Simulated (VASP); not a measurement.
# YN: optical spectrum of independent particles, by functional and spin-orbit coupling

YN, Fm-3m (no. 225), 2 atoms in the cell.

| Functional | Spin-orbit coupling | ε at zero frequency, electronic | Direct gap on the mesh (eV) | Time (s) |
|---|---|---|---|---|
| PBE | no | 16.40 | 0.56 | 11 |
| LDA | no | 20.93 | 0.45 | 9.6 |
| PBEsol | no | 19.68 | 0.48 | 11 |
| r2SCAN | no | 9.90 | 0.97 | 52 |
| AM05 | no | 19.29 | 0.49 | 12 |
| PBE | yes | 16.64 | 0.51 | 39 |
| TB-mBJ | yes | 7.61 | 1.40 | 733 |

Limits: The pull between electron and hole is left out; rows 1, 2, 3, 4, 5, 6: the onset follows the functional's gap, which semilocal functionals usually make too small.

## Input of the first row

INCAR:
```
SYSTEM = YN
PREC = Accurate ; ENCUT = 460
ISMEAR = 0 ; SIGMA = 0.02
EDIFF = 1E-7 ; LASPH = .TRUE.
KPAR = 4 ; LWAVE = .TRUE.
LCHARG = .FALSE. ; LOPTICS = .TRUE.
ALGO = Normal ; NBANDS = 24
NEDOS = 2000 ; CSHIFT = 0.1
GGA = PE
```

KPOINTS:
```
k-points
0
Gamma
  12 12 12
```

POSCAR:
```
YN
1.0
    0.0000000000      2.4385000000      2.4385000000
    2.4385000000      0.0000000000      2.4385000000
    2.4385000000      2.4385000000      0.0000000000
Y N
1 1
Direct
    0.0000000000      0.0000000000      0.0000000000
    0.5000000000      0.5000000000      0.5000000000
```

Commands:
```
cat potpaw_PBE.64/Y_sv/POTCAR potpaw_PBE.64/N/POTCAR > POTCAR
mpirun -np 4 vasp_std > vasp.out
```

Changes of row 6 against the first:
```
- NBANDS = 24
+ NBANDS = 48
+ LSORBIT = True
+ MAGMOM = 6*0
+ GGA_COMPAT = False
- mpirun -np 4 vasp_std > vasp.out
+ mpirun -np 4 vasp_ncl > vasp.out
```

VASP 6.6.1 took 11 s on 4 cores (AMD EPYC 9R45 (Zen 5)), a shared host.
